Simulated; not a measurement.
Cr:

```xyz
2
Lattice="2.7140 0.0000 0.0000 -1.3570 2.3504 0.0000 0.0000 0.0000 4.4100" Properties=species:S:1:pos:R:3 pbc="T T T"
Cr    1.3570    0.7835    3.3075
Cr    0.0000    1.5669    1.1025
```

This isn't the form of Cr at room conditions, which is bcc.

Base run:

* Program: an electronic-structure code
* Functional: PBEsol
* Potentials or basis: built-in PAW
* Cutoff: 420 eV (not typed: the program's choice for these potentials)
* k mesh: 9 × 9 × 5
* Occupations: fermi-dirac, width 0.05 eV
* Spin: collinear spin, ferromagnetic start
* Starting moments: [4.5, 4.5] μB
* Fixed moment: 9 μB

Its results: pressure 45.4 GPa; site moments Cr +3.91 μB.

Problem. After a change of settings the same cell gave: pressure -15.6 GPa; site moments Cr +2.06 μB. Which change was it?
A. fixed moment from 9 μB to 1.5 μB; moments at the start from [4.5, 4.5] to [0.75, 0.75]
B. fixed moment from 9 μB to 12 μB; moments at the start from [4.5, 4.5] to [6.0, 6.0]
C. fixed moment from 9 μB to 4.5 μB; moments at the start from [4.5, 4.5] to [2.25, 2.25]
D. fixed moment from 9 μB to 3 μB; moments at the start from [4.5, 4.5] to [1.5, 1.5]

Solution. C.

Caveats: the total moment is fixed, so each spin has its own Fermi level; the PAW data sets come from PBE, with cores solved anew for the run's functional, which leaves a small shift of forces and pressure; the thresholds are loose for stress; the pressure on the cell as given is tens of GPa (some runs).

Timing: 7 timed runs behind this (PBEsol single point; inputs of 2 atoms) took 1.4 to 2.1 s of wall time each (median 1.8 s), on 2 threads of Arm Neoverse V1. Launch command: `dft run input.yaml --threads 2 --pin off --max-ram 5632MiB --backend cpu --events-out ev --progress --plain --runs-dir out`. The hosts were shared with other jobs. The program was a development build.
